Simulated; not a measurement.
**AlCr2B2: computed properties**

Theory: DFT PBE, scalar-relativistic, plane waves, PAW.

Settings: cutoff 420 eV, Γ-centred mesh 12×12×12 on the computed 5-atom cell, Gaussian smearing of 0.10 eV; no spin polarisation.

The structure is relaxed at this level of theory with its symmetry kept. Whether it is the stable form of this composition wasn't checked.

```cif
data_structure
_symmetry_space_group_name_H-M 'P 1'
_symmetry_Int_Tables_number 1
_cell_length_a 5.7144
_cell_length_b 5.7144
_cell_length_c 2.9325
_cell_angle_alpha 90.000
_cell_angle_beta 90.000
_cell_angle_gamma 150.371
_cell_volume 47.34
loop_
_atom_site_label
_atom_site_type_symbol
_atom_site_fract_x
_atom_site_fract_y
_atom_site_fract_z
_atom_site_occupancy
Al1 Al 0.00000 0.00000 0.00000 1
Cr1 Cr 0.64812 0.35188 0.50000 1
Cr2 Cr 0.35188 0.64812 0.50000 1
B1 B 0.79425 0.20575 0.00000 1
B2 B 0.20575 0.79425 0.00000 1
```

| Property | Result |
| --- | --- |
| Space group | Cmmm (No. 65) |
| Volume per atom | 9.47 Å³ |
| Formation energy from the elements' standard states (uncorrected) | -0.465 eV/atom |
| Kohn–Sham band gap | none (metal) |
| Density of states at the Fermi level | 2.42 states/eV per cell |
| Löwdin character within 0.5 eV of the Fermi level | Cr 3d 90 % |
| Bulk modulus | 227 GPa |
| Its pressure derivative | 4.3 |
| Bader charges (e) | Al (1 in the cell) 1.48, Cr (2 in the cell) 0.35, B (2 in the cell) -1.08 |

A ferromagnetic start lost its moments in a first run, so spin was left out; other magnetic orders weren't tried.

Cost: 9 runs of about 10 core-minutes in all, on Intel Xeon 6975P-C (Granite Rapids) (shared hosts).